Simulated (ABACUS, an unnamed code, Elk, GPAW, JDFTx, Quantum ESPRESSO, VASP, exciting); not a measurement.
**One calculation of TiC, 9 ways**

```
Ti C
1.0
     0.00000    2.16572    2.16572
     2.16572    0.00000    2.16572
     2.16572    2.16572    0.00000
Ti C
1 1
Direct
  0.00000 0.00000 0.00000
  0.50000 0.50000 0.50000
```

The cell is a database's computed one, not the measured one.

Alike in all runs: task equation of state; functional PBE; k mesh 11 × 11 × 11; occupations fermi-dirac, width 0.05 eV; no spin polarisation; no spin-orbit coupling.

```tsv
program and potentials	plane-wave cutoff (eV)	notes	equilibrium volume (Å³/atom)	bulk modulus (GPa)
exciting, all-electron LAPW+lo, shipped species files, valence relativity iora*	-	-	?	?
JDFTx, PseudoDojo-SR-PBE-0.5-standard	1143	-	10.17	250.9
Elk, all-electron APW+lo, large basis	-	-	10.17	250.9
Quantum ESPRESSO, SSSP 1.3 efficiency PBE	748	-	10.17	250.9
VASP, PBE PAW files C, Ti_sv, 520 eV	520	-	10.18	248.9
unnamed code, unnamed-code PAW (earlier soft set)	420	-	10.17	250.3
ABACUS, PseudoDojo NC SR 0.4.1 PBE standard, plane waves	1143	-	10.17	250.9
unnamed code, all-electron LAPW, scalar-relativistic	-	-	10.17	250.8
GPAW, GPAW PAW data sets (gpaw-data 1.2.1)	800	-	10.22	250.8
```

Q: Estimate from the other rows what the run with exciting, all-electron LAPW+lo, shipped species files, valence relativity iora* gave.

A: Equilibrium volume 10.17 Å³/atom; bulk modulus 250.6 GPa. The other rows, which needn't bracket it: equilibrium volume 10.17 to 10.22; bulk modulus 248.9 to 250.9.

The unnamed code was a development build. Quantum ESPRESSO was version 7.5.
